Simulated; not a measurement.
## GaIr: do energies and stresses tell the same story?

Method: DFT PBEsol, scalar-relativistic, plane waves, PAW.

Cutoff 420 eV; k points 14×14×14 on the computed 2-atom cell (Γ-centred); Gaussian smearing, width 0.10 eV; no spin polarisation.

Relaxed cell: Pm-3m, a = 3.020 Å, b = 3.020 Å, c = 3.020 Å, α = 90.00°, β = 90.00°, γ = 90.00°, 2 atoms in the primitive cell. Whether it is the stable form of this composition wasn't checked.

Energies at zero smearing and pressures from the stress tensor, at volumes with shape and atoms relaxed:
```
V (Å³/atom) E − E(first) (meV/atom) P (GPa)
     12.939                     0.00    17.62
     13.352                   -32.66     8.03
     13.765                   -42.63    -0.01
     14.178                   -33.63    -6.72
     14.591                    -8.80   -12.31
```

Q: Check P = −dE/dV between neighbouring volumes, and get the bulk modulus from the pressures alone.

A: With 1 eV/Å³ = 160.2 GPa:
| middle V (Å³/atom) | −ΔE/ΔV (GPa) | mean P (GPa) |
| --- | --- | --- |
| 13.146 | 12.671 | 12.822 |
| 13.559 | 3.871 | 4.011 |
| 13.972 | -3.493 | -3.363 |
| 14.385 | -9.633 | -9.516 |

The two differ by 0.15 GPa at most. The mean of two end pressures misses the average over a step by about ΔV² P″/12, up to 0.14 GPa here; with that taken off 0.03 GPa remains. The stress is the derivative of the free energy, not of the energy at zero smearing, and with free energies 0.00 GPa remains. Around V = 13.765 Å³/atom, the two neighbours give B = −V ΔP/ΔV = 13.765 × 14.75 / 0.826 = 245.8 GPa, against B0 = 244.7 GPa from the Birch–Murnaghan fit of the energies.

Spin–orbit coupling is left out, which can shift energies with elements as heavy as these.

Wall time of the runs with 2 atoms in the input, where recorded: PBEsol single point (5 runs), 3 to 24 s each; PBEsol cell relaxation, 21 s. They ran on one thread of Arm Neoverse V1. Launch command: `dft run input.yaml --threads 1 --pin off --max-ram 2560MiB --backend cpu --events-out ev --progress --plain --runs-dir out`. Each time covers all that its run computed. The hosts were shared, and the program was a development build.
